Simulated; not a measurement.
# K2PdCl4: starts and ends of a spin-polarised SCF

Aim: see which self-consistent states K2PdCl4 reaches from different starts at one fixed geometry, and which of them is lowest. K₂PdCl₄ is taken in its deposited structure (space group P4/mmm), 7 atoms in the cell. Source: COD entry 1010082; the sample's temperature and pressure aren't taken into account.

Program: an electronic-structure code. Level of theory: DFT PBE+U, PAW, plane waves, scalar-relativistic; U − J = 1.1 eV on Pd d. These are calculated values, not measurements.

## (1) The starting structure

The structure is tetragonal, space group P4/mmm (No. 123). Conventional cell: a = 7.040 Å, b = 7.040 Å, c = 4.100 Å, α = 90.00°, β = 90.00°, γ = 90.00°. K (site symmetry mmm) is surrounded by 8 Cl at 3.23 Å. Pd (site symmetry 4/mmm) has 4 Cl at 2.29 Å as nearest neighbours. Cl (site symmetry m2m) has 1 Pd at 2.29 Å and 4 K at 3.23 Å as nearest neighbours.

Coordinates:

```
CELL_PARAMETERS angstrom
7.04000 0.00000 0.00000
0.00000 7.04000 0.00000
0.00000 0.00000 4.10000
ATOMIC_POSITIONS crystal
K 0.00000 0.50000 0.50000
K 0.50000 0.00000 0.50000
Pd 0.00000 0.00000 0.00000
Cl 0.23000 0.23000 0.00000
Cl 0.77000 0.23000 0.00000
Cl 0.77000 0.77000 0.00000
Cl 0.23000 0.77000 0.00000
```

In tables a label like Cl7 counts atoms in the order of input.yaml; a structure file may count by element.

Planned first: usual moment, plain SCF; no spin polarisation; spin on, no moments given (the program may seed its own), plain SCF. What is tried next depends on their ends.

A plain SCF has the search for lower states switched off and ends at the first converged state. Ends within 0.2 meV/atom and 0.1 μB count as one state.

Site moments are integrals over atomic spheres and don't add up to the total.

## (2) Usual moment, plain SCF

The input, input.yaml:

```yaml
crystal:
  lattice:
    - [7.04, 0.0, 0.0]
    - [0.0, 7.04, 0.0]
    - [0.0, 0.0, 4.1]
  atoms:
    - { symbol: K, position: [0.0, 0.5, 0.5] }
    - { symbol: K, position: [0.5, 0.0, 0.5] }
    - { symbol: Pd, position: [0.0, 0.0, 0.0], spin: 1.0 }
    - { symbol: Cl, position: [0.23, 0.23, 0.0] }
    - { symbol: Cl, position: [0.77, 0.23, 0.0] }
    - { symbol: Cl, position: [0.77, 0.77, 0.0] }
    - { symbol: Cl, position: [0.23, 0.77, 0.0] }
magnetization:
  spin_polarized: true
hamiltonian:
  xc: pbe
  pseudopotentials: { kind: paw }
  hubbard: { sites: [{ species: Pd, l: d, u_eff: 1.1 }] }
basis:
  ecutwfc: 420
kpoints:
  mp_grid: { grid: [3, 3, 5] }
scf:
  occupations: { method: fermi_dirac, width: 0.05 }
  lower_state_search: "off"
output:
  forces: true
  stress: true
```

The log of the run, cut to the lines that bear on the results:

```text
K: projections on atomic orbitals take those of the free atom [Ne] 3s2 3p6 4s1, of charge +0.00 (hamiltonian.pseudopotentials.projection_atoms); the dataset's partial waves leave at most 2.3e-7 of an orbital's norm unspanned inside its sphere
Pd: projections on atomic orbitals take those of the free atom [Ar 3d10] 4s2 4p6 4d10, of charge +0.00 (hamiltonian.pseudopotentials.projection_atoms); the dataset's partial waves leave at most 1.0e-5 of an orbital's norm unspanned inside its sphere
Cl: projections on atomic orbitals take those of the free atom [Ne] 3s2 3p5, of charge +0.00 (hamiltonian.pseudopotentials.projection_atoms); the dataset's partial waves leave at most 2.1e-7 of an orbital's norm unspanned inside its sphere
[...]
Pseudopotentials: kind: paw
Pseudopotential: K, paw, valence charge 9, recommended cutoff 420 eV (normal), K.paw
Pseudopotential: Pd, paw, valence charge 18, recommended cutoff 420 eV (normal), Pd.paw
Pseudopotential: Cl, paw, valence charge 7, recommended cutoff 420 eV (normal), Cl.paw
Functional definition: PBE
[...]
Crystal: 7 atoms, lattice volume = 203.203 Å³
Basis set: ecut = 420 eV, 3961 PW (Γ), exchange–correlation on 96×96×60 points (8 copies of the dense FFT grid, shifted against one another)
Bands: 40, of which v1, the nominal top of the filled ones, is band 32 counted from 1 (31 counted from 0)
Symmetry: 16 space group operations
Space group: P4/mmm (ITA 123), of the structure as read, at distance tolerance 5.9e-5 Å
[...]
spin-set hold released at iteration 7 (site moments contracting): the magnetisation degrees of freedom join the quasi-Newton model from the next iteration; the mixer history was flushed
[...]
SCF iter  15: F=-14375.799223 eV  HF=-14375.799223 eV  |F-HF|=6.91e-11  |Δ(HF+E_count)|=  9.46e-11  Δρ=1.39e-7 (↑1.18e-7 ↓1.39e-7)  dr2=1.05e-10  dr2_m=8.81e-12  M=-0.000 μB ∫|m|=0.000 μB  ethr=1.00e-12  ⟨swp⟩=1.0  Hψ=2046  notcnv=0
WARN: the starting moments were not kept: the SCF closed with an absolute magnetisation of 3.7e-6 μB, where they sum to 1 μB in size (1 site). That is at most 0.1 of that sum. Measured as dr2_m measures the in/out step, that magnetisation stands 1.3e-12 eV from none, at or under the [...]
SCF converged after 15 iterations
Magnetization: -0.0000 μB (32.0000 up, 32.0000 down)
Absolute magnetization: 0.0000 μB (∫|ρ↑−ρ↓|, with the PAW one-centre terms)
Spin contamination: 0.0000 ħ² per cell (⟨S²⟩ above its minimum at these occupations)
[...]
Free energy (F): -14375.799223 eV
[...]
E sigma→0 (E₀):  -14375.799223 eV
Fermi energy:    3.509689 eV
[...]
--- Forces (eV/Å), atoms counted from 1 ---
  atom   1  K      0.00000000     0.00000000     0.00000000
  atom   2  K     -0.00000000     0.00000000     0.00000000
  atom   3  Pd    -0.00000000     0.00000000     0.00000000
  atom   4  Cl     0.31436637     0.31436637     0.00000000
  atom   5  Cl    -0.31436637     0.31436637     0.00000000
  atom   6  Cl    -0.31436637    -0.31436637     0.00000000
  atom   7  Cl     0.31436637    -0.31436637     0.00000000
[...]
--- Stress (GPa, compression-positive) ---
        2.332936       0.000000       0.000000
        0.000000       2.332936       0.000000
        0.000000       0.000000       0.944281
  P = ⅓ Tr σ = 1.8701 GPa (18.701 kbar)
Occupation matrices written to <dir>
```

Run time: 9.8 s. Hardware: 2 threads of an Arm CPU, shared host; peak memory 0.49 GiB.

The state reached is non-magnetic, a gap of 2.09 eV on the k-mesh.

## (3) No spin polarisation

Edit input.yaml of step 2 so:

```diff
@@ -8,3 +8,3 @@
     - { symbol: K, position: [0.5, 0.0, 0.5] }
-    - { symbol: Pd, position: [0.0, 0.0, 0.0], spin: 1.0 }
+    - { symbol: Pd, position: [0.0, 0.0, 0.0] }
     - { symbol: Cl, position: [0.23, 0.23, 0.0] }
@@ -13,4 +13,2 @@
     - { symbol: Cl, position: [0.23, 0.77, 0.0] }
-magnetization:
-  spin_polarized: true
 hamiltonian:
```

The log of the run, cut to the lines that bear on the results:

```text
[... 15 lines as in an earlier run ...]
Bands: 39, of which v1, the nominal top of the filled ones, is band 32 counted from 1 (31 counted from 0)
[... 10 lines as in an earlier run ...]
[...]
[... 2 lines as in an earlier run ...]
SCF iter   1: F=—  HF=-14379.559581 eV  |F-HF|=—  |Δ(HF+E_count)|=         —  Δρ=6.33e-2  dr2=1.10e1  ethr=3.10e-3  ⟨swp⟩=12.0  Hψ=1904  notcnv=0
[...]
SCF iter  10: F=-14375.799223 eV  HF=-14375.799223 eV  |F-HF|=4.65e-9  |Δ(HF+E_count)|=   4.05e-8  Δρ=1.79e-6  dr2=6.77e-9  ethr=1.56e-10  ⟨swp⟩=4.0  Hψ=1177  notcnv=0
[...]
SCF converged after 10 iterations
Free energy (F): -14375.799223 eV
[...]
E sigma→0 (E₀):  -14375.799223 eV
Fermi energy:    3.509714 eV
[... 31 lines left out: energy terms, forces, stress ...]
Occupation matrices written to <dir>
```

Run time: 4 s. Hardware: 2 threads of an Arm CPU, shared host; peak memory 0.45 GiB.

The run ends in the same state as step 2 (non-magnetic); it took 10 iterations.

## (4) Spin on, no moments given (the program may seed its own), plain SCF

Edit input.yaml of step 3 so:

```diff
@@ -27 +27,3 @@
   stress: true
+magnetization:
+  spin_polarized: true
```

The log of the run, cut to the lines that bear on the results:

```text
[... 3 lines as in an earlier run ...]
band count auto-derived: 40 (N_el = 64.0; filled up to band 32; 39 by the electrons, moments and atoms)
[... 26 lines as in an earlier run ...]
SCF iter   1: F=—  HF=-14379.560083 eV  |F-HF|=—  |Δ(HF+E_count)|=         —  Δρ=3.16e-2 (↑3.16e-2 ↓3.16e-2)  dr2=1.10e1  dr2_m=0.00e0  M=0.000 μB ∫|m|=0.000 μB  β_m=0.30  ethr=3.10e-3  ⟨swp⟩=10.9  Hψ=1888  notcnv=0  defer=2
[...]
[... 1 line as in an earlier run ...]
[...]
SCF iter  13: F=-14375.799223 eV  HF=-14375.799223 eV  |F-HF|=1.93e-9  |Δ(HF+E_count)|=   1.17e-8  Δρ=1.38e-6 (↑1.38e-6 ↓1.38e-6)  dr2=1.54e-8  dr2_m=0.00e0  M=0.000 μB ∫|m|=0.000 μB  ethr=1.56e-10  ⟨swp⟩=3.0  Hψ=1235  notcnv=0
[...]
SCF converged after 13 iterations
Magnetization: 0.0000 μB (32.0000 up, 32.0000 down)
Absolute magnetization: 0.0000 μB (∫|ρ↑−ρ↓|)
Spin contamination: 0.0000 ħ² per cell (⟨S²⟩ above its minimum at these occupations)
Per-site moments (μB) at R_I (Å): [(0.0, 1.3326590762175448), (0.0, 1.3326590762175448), (0.0, 0.9445815225802375), (0.0, 0.9445815225802375), (0.0, 0.9445815225802378), (0.0, 0.9445815225802378), (0.0, 0.9445815225802378)]
Free energy (F): -14375.799223 eV
[...]
E sigma→0 (E₀):  -14375.799223 eV
Fermi energy:    3.509686 eV
[... 31 lines left out: energy terms, forces, stress ...]
Occupation matrices written to <dir>
```

Run time: 5.9 s. Hardware: 2 threads of an Arm CPU, shared host; peak memory 0.48 GiB.

Nothing new: the 13 iterations lead to the state found in step 2 (non-magnetic).

## (5) Usual moment scaled by 0.2, plain SCF

Edit input.yaml of step 4 so:

```diff
@@ -8,3 +8,3 @@
     - { symbol: K, position: [0.5, 0.0, 0.5] }
-    - { symbol: Pd, position: [0.0, 0.0, 0.0] }
+    - { symbol: Pd, position: [0.0, 0.0, 0.0], spin: 0.2 }
     - { symbol: Cl, position: [0.23, 0.23, 0.0] }
@@ -13,2 +13,4 @@
     - { symbol: Cl, position: [0.23, 0.77, 0.0] }
+magnetization:
+  spin_polarized: true
 hamiltonian:
@@ -27,3 +29 @@
   stress: true
-magnetization:
-  spin_polarized: true
```

The log of the run, cut to the lines that bear on the results:

```text
[... 28 lines as in an earlier run ...]
Starting moments: Σ|m| = 0.2 μB on 1 of 7 sites
[... 2 lines as in an earlier run ...]
SCF iter   1: F=—  HF=-14380.668412 eV  |F-HF|=—  |Δ(HF+E_count)|=         —  Δρ=3.86e-2 (↑3.86e-2 ↓3.45e-2)  dr2=1.65e1  dr2_m=2.13e-2  M=0.000 μB ∫|m|=0.051 μB  β_m=0.30  ethr=3.10e-3  ⟨swp⟩=12.3  Hψ=3777  notcnv=0
[...]
[... 1 line as in an earlier run ...]
[...]
spin-set hold released at iteration 7 (site moments contracting): the magnetisation degrees of freedom join the quasi-Newton model from the next iteration; the mixer history was flushed
[...]
SCF iter  14: F=-14375.799223 eV  HF=-14375.799223 eV  |F-HF|=1.27e-10  |Δ(HF+E_count)|=   1.30e-9  Δρ=2.40e-7 (↑2.29e-7 ↓2.40e-7)  dr2=3.34e-10  dr2_m=1.71e-11  M=-0.000 μB ∫|m|=0.000 μB  ethr=1.34e-11  ⟨swp⟩=1.3  Hψ=1972  notcnv=0
WARN: the starting moments were not kept: the SCF closed with an absolute magnetisation of 4.6e-6 μB, where they sum to 0.2 μB in size (1 site). That is at most 0.1 of that sum. Measured as dr2_m measures the in/out step, that magnetisation stands 4.1e-12 eV from none, at or under the [...]
SCF converged after 14 iterations
Magnetization: -0.0000 μB (32.0000 up, 32.0000 down)
Absolute magnetization: 0.0000 μB (∫|ρ↑−ρ↓|, with the PAW one-centre terms)
Spin contamination: 0.0000 ħ² per cell (⟨S²⟩ above its minimum at these occupations)
[...]
Free energy (F): -14375.799223 eV
[...]
E sigma→0 (E₀):  -14375.799223 eV
Fermi energy:    3.509698 eV
[... 31 lines left out: energy terms, forces, stress ...]
Occupation matrices written to <dir>
```

Wall time 9.3 s (2 threads of an Arm CPU, shared host); peak memory 0.51 GiB.

This is the state of step 2 again (non-magnetic), after 14 iterations.

## (6) Moments + scaled by 0.5, plain SCF

Edit input.yaml of step 5 so:

```diff
@@ -8,3 +8,3 @@
     - { symbol: K, position: [0.5, 0.0, 0.5] }
-    - { symbol: Pd, position: [0.0, 0.0, 0.0], spin: 0.2 }
+    - { symbol: Pd, position: [0.0, 0.0, 0.0], spin: 0.5 }
     - { symbol: Cl, position: [0.23, 0.23, 0.0] }
```

The log of the run, cut to the lines that bear on the results:

```text
[... 28 lines as in an earlier run ...]
Starting moments: Σ|m| = 0.5 μB on 1 of 7 sites
[... 2 lines as in an earlier run ...]
SCF iter   1: F=—  HF=-14380.658674 eV  |F-HF|=—  |Δ(HF+E_count)|=         —  Δρ=4.23e-2 (↑4.23e-2 ↓3.19e-2)  dr2=1.66e1  dr2_m=1.33e-1  M=0.000 μB ∫|m|=0.124 μB  β_m=0.30  ethr=3.10e-3  ⟨swp⟩=12.3  Hψ=3780  notcnv=0
[...]
[... 1 line as in an earlier run ...]
[...]
spin-set hold released at iteration 7 (site moments contracting): the magnetisation degrees of freedom join the quasi-Newton model from the next iteration; the mixer history was flushed
[...]
SCF iter  14: F=-14375.799223 eV  HF=-14375.799223 eV  |F-HF|=1.64e-10  |Δ(HF+E_count)|=   4.50e-9  Δρ=3.47e-7 (↑3.47e-7 ↓2.56e-7)  dr2=4.16e-10  dr2_m=4.41e-11  M=-0.000 μB ∫|m|=0.000 μB  ethr=2.55e-11  ⟨swp⟩=1.9  Hψ=2124  notcnv=0
WARN: the starting moments were not kept: the SCF closed with an absolute magnetisation of 8.0e-6 μB, where they sum to 0.5 μB in size (1 site). That is at most 0.1 of that sum. Measured as dr2_m measures the in/out step, that magnetisation stands 1.0e-11 eV from none, at or under the [...]
SCF converged after 14 iterations
Magnetization: -0.0000 μB (32.0000 up, 32.0000 down)
Absolute magnetization: 0.0000 μB (∫|ρ↑−ρ↓|, with the PAW one-centre terms)
Spin contamination: 0.0000 ħ² per cell (⟨S²⟩ above its minimum at these occupations)
[...]
Free energy (F): -14375.799223 eV
[...]
E sigma→0 (E₀):  -14375.799223 eV
Fermi energy:    3.509699 eV
[... 31 lines left out: energy terms, forces, stress ...]
Occupation matrices written to <dir>
```

Wall time 8.8 s (2 threads of an Arm CPU, shared host); peak memory 0.51 GiB.

This is the state of step 2 again (non-magnetic), after 14 iterations.

## (7) Usual moment, Broyden mixing, no switch to direct minimisation

Edit input.yaml of step 6 so:

```diff
@@ -8,3 +8,3 @@
     - { symbol: K, position: [0.5, 0.0, 0.5] }
-    - { symbol: Pd, position: [0.0, 0.0, 0.0], spin: 0.5 }
+    - { symbol: Pd, position: [0.0, 0.0, 0.0], spin: 1.0 }
     - { symbol: Cl, position: [0.23, 0.23, 0.0] }
@@ -26,2 +26,4 @@
   lower_state_search: "off"
+  algorithm: density_mixing
+  mixing: { algorithm: broyden, beta: 0.3 }
 output:
```

The log of the run, cut to the lines that bear on the results:

```text
[... 28 lines as in an earlier run ...]
Starting moments: Σ|m| = 1 μB on 1 of 7 sites
[... 2 lines as in an earlier run ...]
SCF iter   1: F=—  HF=-14380.577223 eV  |F-HF|=—  |Δ(HF+E_count)|=         —  Δρ=4.90e-2 (↑4.90e-2 ↓2.92e-2)  dr2=1.67e1  dr2_m=5.33e-1  M=0.000 μB ∫|m|=0.250 μB  β_m=0.30  ethr=3.10e-3  ⟨swp⟩=12.4  Hψ=3784  notcnv=0
[... 2 lines as in an earlier run ...]
[...]
spin-set hold released at iteration 7 (site moments contracting): the magnetisation degrees of freedom join the quasi-Newton model from the next iteration; the mixer history was flushed
[...]
SCF iter  17: F=-14375.799223 eV  HF=-14375.799223 eV  |F-HF|=1.82e-12  |Δ(HF+E_count)|=  3.27e-10  Δρ=7.76e-8 (↑7.76e-8 ↓6.94e-8)  dr2=1.73e-11  dr2_m=5.37e-12  M=0.000 μB ∫|m|=0.000 μB  ethr=1.00e-12  ⟨swp⟩=1.0  Hψ=1818  notcnv=0
WARN: the starting moments were not kept: the SCF closed with an absolute magnetisation of 2.4e-6 μB, where they sum to 1 μB in size (1 site). That is at most 0.1 of that sum. Measured as dr2_m measures the in/out step, that magnetisation stands 6.5e-13 eV from none, at or under the [...]
this state was not tested for a lower state beside it, because the mixer in use, unlike msr1, does not test its closes by its own steps (another_mixer; see scf.mixing.algorithm and scf.lower_state_search)
SCF converged after 17 iterations
Magnetization: 0.0000 μB (32.0000 up, 32.0000 down)
Absolute magnetization: 0.0000 μB (∫|ρ↑−ρ↓|, with the PAW one-centre terms)
Spin contamination: 0.0000 ħ² per cell (⟨S²⟩ above its minimum at these occupations)
[...]
Free energy (F): -14375.799223 eV
[...]
E sigma→0 (E₀):  -14375.799223 eV
Fermi energy:    3.509692 eV
[... 31 lines left out: energy terms, forces, stress ...]
Occupation matrices written to <dir>
```

It took 10 s on 2 threads of an Arm CPU, shared host; peak memory 0.52 GiB.

This is the state of step 2 again (non-magnetic), after 17 iterations.

## (8) Usual moment, spin not held back in the first iterations, no switch to direct minimisation

Edit input.yaml of step 7 so:

```diff
@@ -27,3 +27,3 @@
   algorithm: density_mixing
-  mixing: { algorithm: broyden, beta: 0.3 }
+  mixing: { spin_hold: "off" }
 output:
```

The log of the run, cut to the lines that bear on the results:

```text
[... 28 lines as in an earlier run ...]
Starting moments: Σ|m| = 1 μB on 1 of 7 sites
[... 2 lines as in an earlier run ...]
SCF iter   1: F=—  HF=-14380.577223 eV  |F-HF|=—  |Δ(HF+E_count)|=         —  Δρ=4.90e-2 (↑4.90e-2 ↓2.92e-2)  dr2=1.67e1  dr2_m=5.33e-1  M=0.000 μB ∫|m|=0.250 μB  β_m=0.30  ethr=3.10e-3  ⟨swp⟩=12.4  Hψ=3784  notcnv=0
[... 2 lines as in an earlier run ...]
[...]
SCF iter  10: F=-14375.799223 eV  HF=-14375.799223 eV  |F-HF|=1.59e-9  |Δ(HF+E_count)|=   2.39e-8  Δρ=1.58e-6 (↑1.56e-6 ↓1.58e-6)  dr2=3.00e-8  dr2_m=5.32e-12  M=0.000 μB ∫|m|=0.000 μB  ethr=1.56e-10  ⟨swp⟩=4.0  Hψ=2254  notcnv=0
WARN: the starting moments were not kept: the SCF closed with an absolute magnetisation of 2.0e-6 μB, where they sum to 1 μB in size (1 site). That is at most 0.1 of that sum. Measured as dr2_m measures the in/out step, that magnetisation stands 3.2e-13 eV from none, at or under the [...]
SCF converged after 10 iterations
Magnetization: 0.0000 μB (32.0000 up, 32.0000 down)
Absolute magnetization: 0.0000 μB (∫|ρ↑−ρ↓|, with the PAW one-centre terms)
Spin contamination: 0.0000 ħ² per cell (⟨S²⟩ above its minimum at these occupations)
[...]
Free energy (F): -14375.799223 eV
[...]
E sigma→0 (E₀):  -14375.799223 eV
Fermi energy:    3.509803 eV
[... 31 lines left out: energy terms, forces, stress ...]
Occupation matrices written to <dir>
```

Run time: 6.9 s. Hardware: 2 threads of an Arm CPU, shared host; peak memory 0.52 GiB.

This is the state of step 2 again (non-magnetic), after 10 iterations.

## (9) Comparing the starts

| step | iterations | state | moments of Pd3 (μB) | total (μB) | gap (eV) | pressure (GPa) | above lowest (meV/atom) |
| --- | --- | --- | --- | --- | --- | --- | --- |
| 2 | 15 | 1 | 0.00 | 0.00 | 2.09 | 1.9 | 0.0 |
| 3 | 10 | 1 | 0.00 | 0.00 | 2.09 | 1.9 | 0.0 |
| 4 | 13 | 1 | 0.00 | 0.00 | 2.09 | 1.9 | 0.0 |
| 5 | 14 | 1 | 0.00 | 0.00 | 2.09 | 1.9 | 0.0 |
| 6 | 14 | 1 | 0.00 | 0.00 | 2.09 | 1.9 | 0.0 |
| 7 | 17 | 1 | 0.00 | 0.00 | 2.09 | 1.9 | 0.0 |
| 8 | 10 | 1 | 0.00 | 0.00 | 2.09 | 1.9 | 0.0 |

States are numbered from the lowest. Starts by step: 2 usual moment, plain SCF; 3 no spin polarisation; 4 spin on, no moments given (the program may seed its own), plain SCF; 5 usual moment scaled by 0.2, plain SCF; 6 moments + scaled by 0.5, plain SCF; 7 usual moment, Broyden mixing, no switch to direct minimisation; 8 usual moment, spin not held back in the first iterations, no switch to direct minimisation.

The 7 runs of this session took 55 s in all, from 4 s to 10 s each.

Decimal logarithm of the largest residual (eV) by iteration, counted through all cycles of a run:

| iteration | step 2 | step 3 | step 4 | step 5 | step 6 | step 7 | step 8 |
| --- | --- | --- | --- | --- | --- | --- | --- |
| 1 | 1.2 | 1.0 | 1.0 | 1.2 | 1.2 | 1.2 | 1.2 |
| 2 | 0.6 | 0.3 | 0.5 | 0.6 | 0.6 | 0.6 | 0.6 |
| 3 | 0.1 | -0.1 | 0.1 | 0.1 | 0.1 | 0.1 | 0.0 |
| 4 | -0.8 | -1.1 | -0.1 | -0.8 | -0.8 | -0.8 | -1.0 |
| 5 | -1.3 | -2.2 | -0.5 | -1.8 | -1.8 | -1.3 | -2.0 |
| 7 | -1.8 | -4.4 | -1.9 | -3.0 | -2.5 | -1.8 | -4.2 |
| 8 | -2.1 | -5.8 | -2.3 | -3.4 | -2.7 | -2.1 | -5.2 |
| 10 | -4.7 | -8.2 | -3.8 | -4.7 | -4.7 | -4.6 | -7.5 |
| 11 | -5.3 | - | -5.2 | -5.5 | -5.4 | -5.4 | - |
| 13 | -7.5 | - | -7.8 | -8.1 | -7.8 | -6.8 | - |
| 14 | -9.3 | - | - | -9.5 | -9.4 | -7.9 | - |
| 16 | - | - | - | - | - | -9.7 | - |
| 17 | - | - | - | - | - | -10.8 | - |

## (10) Summary of results

```
                      quantity                    value
               distinct states  1 from 7 converged runs
lowest state from plain starts             non-magnetic
                  total moment         0.00 μB per cell
             gap on the k-mesh                  2.09 eV
                      pressure                  1.9 GPa
                 largest force               0.445 eV/Å
```

What this shows: Distinct end states: 1, from 7 converged runs. Spin polarisation gains nothing here: every starting moment dies out. A lower state than any found can't be excluded.
